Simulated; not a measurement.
**Zone-centre modes in WN$_{2}$**

All numbers below come from DFT PBEsol, scalar-relativistic, plane waves, PAW. The runs took a 420 eV cutoff, a Γ-centred 6×6×6 mesh and Gaussian smearing (0.05 eV). Spin–orbit coupling is left out, which can shift energies with elements as heavy as these. No spin polarisation.

Reference structure (relaxed at this level; it needn't be the usual structure):

```yaml
crystal:
  lattice:
    - [-3.00806, 3.00806, 4.25706]
    - [3.00806, -3.00806, 4.25706]
    - [3.00806, 3.00806, -4.25706]
  atoms:
    - { symbol: W, position: [0.50000, 0.50000, 0.00000] }
    - { symbol: W, position: [0.25000, 0.75000, 0.50000] }
    - { symbol: N, position: [0.87500, 0.62500, 0.25000] }
    - { symbol: N, position: [0.37500, 0.12500, 0.75000] }
    - { symbol: N, position: [0.37500, 0.62500, 0.75000] }
    - { symbol: N, position: [0.37500, 0.62500, 0.25000] }
```

Harmonic modes by finite displacements of 0.02 Å, without the LO–TO term.

Q: At this geometry, is the structure stable against these modes?

A: Yes: no mode is imaginary beyond 10 cm⁻¹, and only the three translations lie near zero.

Q: List the wavenumbers in cm⁻¹.

A: 0, 0, 0, 79, 79, 79, 297, 297, 297, 330, 330, 330, 359, 360, 673, 673, 673, 1232.

A run of the PBEsol phonon calculation behind this took 74 s of wall time on 2 threads of Arm Neoverse V2, with a peak memory of 0.7 GiB. The command was `dft run input.yaml --threads 2 --pin off --max-ram 5120MiB --backend cpu --events-out ev --progress --plain --runs-dir out`. The host was shared, and the program was a development build.
